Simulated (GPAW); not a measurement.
# BN (F-43m) in GPAW: settings compared, part 2 of 2

GPAW 26.7.0. Earlier steps stand in the parts before.

## Step 5: Relaxation of cell and atoms, PBEsol+D4, target pressure 10 GPa, at which the enthalpy is minimised

File run.py:

```python
from ase.calculators.mixing import SumCalculator
from ase.filters import FrechetCellFilter
from ase.io import read, write
from ase.optimize import LBFGS
from ase.units import GPa
from dftd4.ase import DFTD4
from gpaw import GPAW, PW, setup_paths

setup_paths.insert(0, '.')

atoms = read('POSCAR')

calc = GPAW(mode=PW(800),
            xc='PBEsol',
            kpts={'size': (13, 13, 13), 'gamma': True},
            occupations={'name': 'fermi-dirac', 'width': 0.05},
            nbands=11,
            convergence={'density': 1e-05, 'forces': 0.0001},
            maxiter=150,
            txt='gpaw.txt')
atoms.calc = SumCalculator([calc, DFTD4(method='pbesol')])
opt = LBFGS(FrechetCellFilter(atoms, scalar_pressure=10 * GPa), trajectory='relax.traj', logfile='-')
done = opt.run(fmax=0.02, steps=60)
calc.write('gs.gpw')
write('result.traj', atoms)
print('Converged:', done)
print('Cell:', atoms.cell.cellpar().round(4))
print('Volume:', round(atoms.get_volume(), 4))
print(atoms.get_scaled_positions().round(5))
```

File POSCAR:

```
BN
1.0
    0.0000000000      1.8130010000      1.8130010000
    1.8130010000      0.0000000000      1.8130010000
    1.8130010000      1.8130010000      0.0000000000
N B
1 1
Direct
    0.2500000000      0.2500000000      0.2500000000
    0.0000000000      0.0000000000      0.0000000000
```

The run is started by

```console
gpaw-setup -f PBEsol B N
OMP_NUM_THREADS=1 python run.py
```

The run converged. Its results:

* Free energy: -18.7149 eV
* Relaxed volume: 5.66 Å³/atom
* Relaxed cell: a = 2.520 Å, b = 2.520 Å, c = 2.520 Å, α = 60.00°, β = 60.00°, γ = 60.00°
* Space group after relaxing (to 0.05 Å): F-43m (No. 216)
* Energy change on relaxing (the enthalpy is what falls): +1.1 meV/atom
* Ionic steps: 4
* Pressure after relaxing: 10.0 GPa
* Band gap on the k mesh: 4.41 eV, indirect (least direct gap 8.97 eV)
* Dispersion energy per atom: -0.138 eV

The path:
| step | energy change (eV) | largest force (eV/Å) | pressure (GPa) | volume (Å³) |
| --- | --- | --- | --- | --- |
| 1 | 0.0000 | 0.0000 | -10.70 | 11.92 |
| 2 | -0.0078 | 0.0000 | -4.60 | 11.72 |
| 3 | 0.0036 | 0.0000 | 10.70 | 11.29 |
| 4 | 0.0022 | 0.0000 | 9.98 | 11.31 |

Final structure:
```yaml
crystal:
  lattice:
    - [0.00000, 1.78170, 1.78170]
    - [1.78170, 0.00000, 1.78170]
    - [1.78170, 1.78170, 0.00000]
  atoms:
    - { symbol: N, position: [0.25000, 0.25000, 0.25000] }
    - { symbol: B, position: [0.00000, 0.00000, 0.00000] }
```

Levels at points of the mesh, in eV from the valence-band top:
| k point | band 1 | band 2 | band 3 | band 4 | band 5 | band 6 | band 7 |
| --- | --- | --- | --- | --- | --- | --- | --- |
| (0.00, 0.00, 0.00) | -20.75 | 0.00 | 0.00 | 0.00 | 8.97 | 8.97 | 8.97 |

Caveat: the real-space grid changes only in steps as the cell moves; an odd mesh through Γ misses points on the zone boundary, where band edges often lie.

## Step 6: Relaxation of cell and atoms, RPBE+D3(BJ)

File run.py:

```python
from ase import Atoms
from ase.calculators.mixing import SumCalculator
from ase.filters import FrechetCellFilter
from ase.io import write
from ase.optimize import LBFGS
from dftd3.ase import DFTD3
from gpaw import GPAW, PW

atoms = Atoms(['N', 'B'],
              cell=[[0.0, 1.813001, 1.813001],
                    [1.813001, 0.0, 1.813001],
                    [1.813001, 1.813001, 0.0]],
              scaled_positions=[[0.25, 0.25, 0.25],
                                [0.0, 0.0, 0.0]],
              pbc=True)

calc = GPAW(mode=PW(800),
            xc='RPBE',
            kpts={'size': (13, 13, 13), 'gamma': True},
            occupations={'name': 'fermi-dirac', 'width': 0.05},
            nbands=11,
            convergence={'density': 1e-05, 'forces': 0.0001},
            maxiter=150,
            txt='gpaw.txt')
atoms.calc = SumCalculator([calc, DFTD3(method='rpbe', damping='d3bj')])
opt = LBFGS(FrechetCellFilter(atoms), trajectory='relax.traj', logfile='-')
done = opt.run(fmax=0.02, steps=60)
calc.write('gs.gpw')
write('result.traj', atoms)
print('Converged:', done)
print('Cell:', atoms.cell.cellpar().round(4))
print('Volume:', round(atoms.get_volume(), 4))
print(atoms.get_scaled_positions().round(5))
```

Potentials or basis: the program's PAW data sets (release 1.2.1) made for this functional, pw.

The run is started by

```console
OMP_NUM_THREADS=1 python run.py
```

Results (log left out):

```yaml
Free_energy: -17.8956 eV
Relaxed_volume: 5.71 Å³/atom
Relaxed_cell: a = 2.528 Å, b = 2.528 Å, c = 2.528 Å, α = 60.00°, β = 60.00°, γ = 60.00°
Space_group_after_relaxing_to_0.05_Å: F-43m (No. 216)
Energy_gained_by_relaxing: 10.2 meV/atom
Ionic_steps: 3
Pressure_after_relaxing: 0.4 GPa
Band_gap_on_the_k_mesh: 4.61 eV, indirect (least direct gap 9.05 eV)
Dispersion_energy_per_atom: -0.678 eV
```

The path:
| step | energy change (eV) | largest force (eV/Å) | pressure (GPa) | volume (Å³) |
| --- | --- | --- | --- | --- |
| 1 | 0.0000 | 0.0000 | -15.49 | 11.92 |
| 2 | -0.0111 | 0.0000 | -11.17 | 11.77 |
| 3 | -0.0204 | 0.0000 | 0.42 | 11.42 |

Final structure:
```
CELL_PARAMETERS angstrom
0.00000 1.78726 1.78726
1.78726 0.00000 1.78726
1.78726 1.78726 0.00000
ATOMIC_POSITIONS crystal
N 0.25000 0.25000 0.25000
B 0.00000 0.00000 0.00000
```

Levels at points of the mesh, in eV from the valence-band top:
| k point | band 1 | band 2 | band 3 | band 4 | band 5 | band 6 | band 7 |
| --- | --- | --- | --- | --- | --- | --- | --- |
| (0.00, 0.00, 0.00) | -20.68 | 0.00 | 0.00 | 0.00 | 9.05 | 9.05 | 9.05 |

Caveat: the real-space grid changes only in steps as the cell moves; an odd mesh through Γ misses points on the zone boundary, where band edges often lie.

## Step 7: The runs side by side

```tsv
level	potentials or basis	cell	optimizer	fmax	max steps	target pressure	gap on the mesh (eV)	pressure (GPa)	relaxed volume (Å³/atom)
PBE+D3(BJ)	GPAW PAW data sets (gpaw-data 1.2.1), pw	relaxed	BFGS	0.01 eV/Å	40	-	4.56	0.1	5.84
PBE+D4	GPAW PAW data sets (gpaw-data 1.2.1), pw	relaxed	FIRE	0.02 eV/Å	40	-	4.56	0.4	5.84
PBEsol+D3(BJ)	PAW data sets generated in the run's folder for this functional, pw	relaxed	BFGS	0.05 eV/Å	100	-	4.39	0.2	5.78
PBEsol+D4	PAW data sets generated in the run's folder for this functional, pw	relaxed to 10 GPa	LBFGS	0.02 eV/Å	60	10 GPa	4.41	10.0	-
RPBE+D3(BJ)	the program's PAW data sets (release 1.2.1) made for this functional, pw	relaxed	LBFGS	0.02 eV/Å	60	-	4.61	0.4	5.71
```

Alike in all rows: task relaxation of cell and atoms; no spin polarisation; k mesh 13 × 13 × 13; cutoff (eV) 800; smearing fermi-dirac 0.05 eV.

Caveats: the real-space grid changes only in steps as the cell moves; an odd mesh through Γ misses points on the zone boundary, where band edges often lie.

Total energies depend on the potentials used, so only differences within one code and one set of settings carry meaning.
